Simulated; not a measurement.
NaYbSe2:

```
Yb Se Na
1.0
     2.02840    1.17110    6.92400
    -2.02840    1.17110    6.92400
     0.00000   -2.34219    6.92400
Yb Se Na
1 2 1
Direct
  0.50000 0.50000 0.50000
  0.75762 0.75762 0.75762
  0.24238 0.24238 0.24238
  0.00000 0.00000 0.00000
```

```yaml
Program: an electronic-structure code
Task: relaxation of cell and atoms
Functional: BLYP
Potentials_or_basis: built-in PAW
Cutoff: "420 eV (not typed: the program's choice for these potentials)"
k_mesh: 8 × 8 × 8
Occupations: fermi-dirac, width 0.05 eV
Spin: collinear spin, ferromagnetic start
Starting_moments: "[1.0, 0.0, 0.0, 0.0] μB"
```

At the start: volume 24.67 Å³/atom.

Problem. Where does the relaxation end?

Solution. It ends after 6 steps and the volume is 27.16 Å³/atom (+10.1 %); space group R-3m (No. 166, to 0.05 Å); moment 0.56 μB per cell.

Step by step:
| step | energy change (eV) | largest force (eV/Å) | volume (Å³) |
| --- | --- | --- | --- |
| 1 | 0.0000 | 0.4280 | 98.69 |
| 2 | -0.0541 | 0.6280 | 111.10 |
| 3 | -0.1307 | 0.0406 | 110.73 |
| 4 | -0.1359 | 0.0098 | 108.96 |
| 5 | -0.1360 | 0.0007 | 108.66 |
| 6 | -0.1370 | 0.0005 | 108.66 |

Final structure:
```
Yb Se Na
1.0
     2.10622    1.21603    7.07071
    -2.10622    1.21603    7.07071
     0.00000   -2.43205    7.07071
Yb Se Na
1 2 1
Direct
  0.50000 0.50000 0.50000
  0.75752 0.75752 0.75752
  0.24248 0.24248 0.24248
  0.00000 0.00000 0.00000
```

Caveat: the plane-wave basis is chosen anew once the cell has moved, so the energies of steps on either side of that aren't comparable; the volume moved by +10 % from the deposited cell, more than functionals usually miss; without U or exact exchange the f levels are misplaced, which can close gaps and shift moments and volumes; the PAW data sets come from PBE, with cores solved anew for the run's functional, which leaves a small shift of forces and pressure.

Cost: the BLYP cell relaxation behind this (4 atoms in its input) took 84 s of wall time on 2 threads of Intel Xeon 6975P-C (Granite Rapids), with a peak memory of 0.77 GiB. Launch command: `dft run input.yaml --threads 2 --pin off --max-ram 5632MiB --backend cpu --events-out ev --progress --plain --runs-dir out`. The host was shared, so the time is rough. The program was a development build.
